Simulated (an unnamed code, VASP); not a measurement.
InAs: VASP beside the unnamed code

```
In As
1.0
     4.31140    0.00000    0.00000
    -2.15570    3.73378    0.00000
     0.00000    0.00000    7.08879
In As
2 2
Direct
  0.33333 0.66667 0.00059
  0.66667 0.33333 0.50059
  0.33333 0.66667 0.37491
  0.66667 0.33333 0.87491
```

Measurements of this composition are mostly on another form, of space group No. 216.

Alike in both runs: task single point; functional PBE; k mesh 7 × 7 × 4; occupations gaussian, width 0.028 eV; no spin polarisation.

```csv
,VASP,unnamed code
version,VASP 6.6.1,unnamed code
potentials or method,"VASP PAW PBE potentials, release 64 (In_d, As)",unnamed-code PAW
plane-wave cutoff (eV),520,420
valence electrons in the cell,36,56
```

```csv
,VASP,unnamed code,unnamed code less VASP
gap on the k mesh at the Fermi level (eV),none,none,-
pressure (GPa),2.0,2.0,-0.06
rms of the force components (eV/Å),0.006,0.006,0.0000
```

Atom by atom the forces differ by 0.000 eV/Å (rms over components). A gap of «none» marks a metal or a gap that the smearing closes. The functional is the same, so the differences come from potentials, cutoffs and numerics. The two sets of potentials don't hold the same shells in valence.

Caveats: this crystal is a semiconductor, whose small gap the functional closes, so the metal is an error of the method.

Cost of the runs:

- unnamed code: 5.4 s of wall time on 2 threads of an Arm Neoverse V1, started by `dft run input.yaml --threads 2 --pin off --max-ram 5632MiB --backend cpu --events-out ev --progress --plain --runs-dir out`.

Each run was timed once on a shared host, so it is rough. A run may also have computed things that aren't shown. The unnamed code was a development build.
